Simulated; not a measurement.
The calculation used DFT PBE, scalar-relativistic, plane waves, PAW, and for the lanthanide a 4f-in-core norm-conserving potential. Settings: cutoff 660 eV, Γ-centred meshes spaced at most about 0.3 Å⁻¹, and about 0.25 Å⁻¹ or finer for metals (2π included), Gaussian smearing. No spin polarisation.

Temperature and zero-point effects are left out.

Problem. Order these relaxed structures of Nd2C3 by energy, lowest first, with the energy over the lowest of them.
1.

Space group I-43d (No. 220). a = 8.606 Å, b = 8.606 Å, c = 8.606 Å, α = 90.00°, β = 90.00°, γ = 90.00°
```csv
atom,site,symmetry,x,y,z
Nd,16c,.3.,0.0516,0.5516,0.9484
C,24d,2..,0.7500,0.2978,0.5000
```

2.

Space group Pmm2 (No. 25). a = 3.434 Å, b = 3.963 Å, c = 5.816 Å, α = 90.00°, β = 90.00°, γ = 90.00°
```json
{"atom": "Nd", "site": "1c", "symmetry": "mm2", "x": "0.5000", "y": "0.0000", "z": "0.9898"}
{"atom": "Nd", "site": "1d", "symmetry": "mm2", "x": "0.5000", "y": "0.5000", "z": "0.5158"}
{"atom": "C", "site": "1b", "symmetry": "mm2", "x": "0.0000", "y": "0.5000", "z": "0.1219"}
{"atom": "C", "site": "1b", "symmetry": "mm2", "x": "0.0000", "y": "0.5000", "z": "0.8931"}
{"atom": "C", "site": "1a", "symmetry": "mm2", "x": "0.0000", "y": "0.0000", "z": "0.6513"}
```

3.

Space group P321 (No. 150). a = 4.624 Å, b = 4.624 Å, c = 6.291 Å, α = 90.00°, β = 90.00°, γ = 120.00°
```json
{"atom": "Nd", "site": "2d", "symmetry": "3..", "x": "0.3333", "y": "0.6667", "z": "0.2248"}
{"atom": "C", "site": "3e", "symmetry": ".2.", "x": "0.1830", "y": "0.1830", "z": "0.0000"}
```

Solution. 1 (0 meV/atom), 2 (514 meV/atom), 3 (718 meV/atom). Counting C atoms around Nd (those within 1.25 times the shortest such distance or 1.15 times the sum of covalent radii, 1.27 where that leaves under three; a plus sign parts nearer from farther groups; a slash parts the counts of unlike sites): cell 1 has Nd 9; cell 2 has Nd 8/10; cell 3 has Nd 3+3. Cell 1 holds C–C pairs (shortest 1.33 Å); cell 2 holds C–C pairs (shortest 1.33 Å); cell 3 holds C–C units of three or more atoms (shortest 1.47 Å). Origin: cell 1, reached from a Materials Project cell; cell 2 and cell 3, invented.

Cells relaxed within their symmetry can be saddle points. Some candidate types were left out of the draw beforehand, so a known form may be missing.

The lanthanide is trivalent by construction, without f bands, f moments or other valences.
